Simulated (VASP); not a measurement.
Crystal: ZrRu.

```
Zr Ru
1.0
     3.25300    0.00000    0.00000
     0.00000    3.25300    0.00000
     0.00000    0.00000    3.25300
Zr Ru
1 1
Direct
  0.50000 0.50000 0.50000
  0.00000 0.00000 0.00000
```

* Program: VASP 6.6.1
* Task: relaxation of cell and atoms
* Functional: LDA
* Potentials or basis: VASP PAW LDA potentials, release 64 (Zr_sv, Ru_pv)
* Cutoff: 600 eV
* k mesh: 6 × 6 × 6
* Occupations: gaussian, width 0.1 eV
* Spin: no spin polarisation

At the start: pressure -7.8 GPa; volume 17.21 Å³/atom.

Problem. How do energy, volume and symmetry change on relaxing?

Solution. Over 3 steps the energy falls by 17.0 meV/atom and the volume is 16.55 Å³/atom (-3.8 %); space group Pm-3m (No. 221, to 0.05 Å).

Step by step:
```csv
step,energy change (eV),largest force (eV/Å),pressure (GPa),volume (Å³)
1,0.0000,0.0000,-7.80,34.42
2,0.1286,0.0000,21.17,30.42
3,-0.0340,0.0000,-0.23,33.11
```

Final structure:
```
CELL_PARAMETERS angstrom
3.21095 0.00000 0.00000
0.00000 3.21095 0.00000
0.00000 0.00000 3.21095
ATOMIC_POSITIONS crystal
Zr 0.50000 0.50000 0.50000
Ru 0.00000 0.00000 0.00000
```

Cost: the LDA cell relaxation behind this (2 atoms in its input) needed 24 s of wall time on one MPI rank of Intel Xeon 6975P-C (Granite Rapids). Command: `mpirun -np 1 vasp_std > vasp.out`. The host was shared with other jobs.
